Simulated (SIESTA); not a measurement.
## AgI (Iodargyrite) under changes of volume

One of the cells (34.302 Å³/atom); the others are scaled copies at fixed shape and fractional positions:

```
I Ag
1.0
     4.59000    0.00000    0.00000
    -2.29500    3.97506    0.00000
     0.00000    0.00000    7.52000
I Ag
2 2
Direct
  0.33333 0.66667 0.50000
  0.66667 0.33333 0.00000
  0.33333 0.66667 0.13000
  0.66667 0.33333 0.63000
```

```yaml
Program: SIESTA 5.4.2
Functional: LDA
Potentials_or_basis: PseudoDojo 0.4 standard (LDA files)
Basis: DZP (energy shift 0.003 Ry; two zetas on semicore shells)
Grid_cutoff: 800 Ry
Energy_shift: 0.003 Ry
k_mesh: 7 × 7 × 4
Occupations: fermi-dirac, width 0.05 eV
Spin: no spin polarisation
```

```tsv
volume (Å³/atom)	energy over the lowest point (meV/atom)	pressure (GPa)	gap on the mesh (eV)	largest force (eV/Å)
32.243	0.00	0.3	1.52	0.126
32.929	0.53	-0.5	1.50	0.116
33.616	4.53	-1.3	1.49	0.107
34.302	11.57	-2.0	1.47	0.100
34.988	21.27	-2.5	1.46	0.092
35.674	33.27	-3.0	1.44	0.085
36.360	?	?	?	?
```

Question: What does the run at 36.360 Å³/atom give?

Answer: Energy over the lowest point 47.29 meV/atom; pressure -3.5 GPa; gap on the mesh 1.43 eV; largest force 0.078 eV/Å.

Worked out: A Birch-Murnaghan fit of order 3 (a polynomial in V^(-2/3)) to the other rows has its minimum at 32.49 Å³/atom with B0 = V·E''(V) = 42 GPa and B' = 5.3 at fixed shape and positions, which overstates the stiffness. It gives 47.29 meV/atom at 36.360 Å³/atom, against the run's 47.29, and -dE/dV = -3.5 GPa, against -3.5. A straight line through the other rows of the gap, of slope -0.763 eV per unit of ln V (its deformation potential), extrapolates to 1.43 eV, against the run's 1.43.

Energies are extrapolated to zero smearing.

Caveats: short orbitals over semicore shells can move pressures by several GPa; spin-orbit coupling is left out, which moves the levels of the heavy elements; an odd mesh through Γ misses points on the zone boundary, where band edges often lie; the basis of atomic orbitals isn't converged, which shifts pressures, moduli and gaps.

Cost: 7 timed runs behind this (LDA single point; inputs of 4 atoms) needed 65 to 76 s of wall time each (median 71 s), on one thread of Intel Xeon Platinum 8259CL (Skylake/Cascade Lake). Launch command of the longest: `siesta < AgI.fdf > AgI.out 2>&1`. The hosts were shared, so the times are rough.
